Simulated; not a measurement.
**LiF (Fm-3m): a single-point run**

Wanted: a converged single-point run for LiF (Fm-3m), and a check of what comes out. The structure is shown as the input types it.

Computed with an electronic-structure code (DFT PBE, scalar-relativistic, plane waves, PAW, unless a step's input says otherwise).

## (1) The starting structure

It takes space group Fm-3m (No. 225, cubic). The conventional cell has a = 4.028 Å, b = 4.028 Å, c = 4.028 Å, α = 90.00°, β = 90.00°, γ = 90.00°. Li (site symmetry m-3m) has 6 F at 2.01 Å in its first shell of neighbours. F (site symmetry m-3m) has 6 Li at 2.01 Å in its first shell of neighbours.

Structure file:

```xyz
2
Lattice="0.0000 2.0140 2.0140 2.0140 0.0000 2.0140 2.0140 2.0140 0.0000" Properties=species:S:1:pos:R:3 pbc="T T T"
Li    0.0000    0.0000    0.0000
F     2.0140    2.0140    2.0140
```

## (2) The run

The input, input.yaml:

```yaml
crystal:
  lattice:
    - [0.0, 2.0140017468, 2.0140017468]
    - [2.0140017468, 0.0, 2.0140017468]
    - [2.0140017468, 2.0140017468, 0.0]
  atoms:
    - { symbol: Li, position: [0.0, 0.0, 0.0] }
    - { symbol: F, position: [0.5, 0.5, 0.5] }
basis:
  ecutwfc: 420
  ecutrho_ratio: 4
kpoints:
  mp_grid: { grid: [10, 10, 10] }
hamiltonian:
  xc: pbe
scf:
  occupations: { method: gaussian, width: 0.05 }
  max_iter: 75
output:
  forces: true
  stress: true
total_charge: 6
```

Command:

```sh
> dft run input.yaml --threads 4 --pin off --max-ram 8192MiB --backend cpu --events-out ev --progress --plain --runs-dir out
```

**Question.** How will this run end, and is anything wrong with its input?

The program finished normally. It gives a pressure of 120 GPa, which is large; a structure far from rest gives such values too, whatever the setting.

In the input, total_charge is 6. The typed charge changes the electron count, so this is no longer the system that was meant.

The test: delete total_charge (the default then holds).

Timing: of two timed runs behind this (inputs of 2 atoms), the shorter took 0.46 s of wall time and the longer 0.85 s, on 4 threads of Arm Neoverse V1. Of these: PBE single point, 0.85 s. The hosts were shared, so the times are rough. The program was a development build.
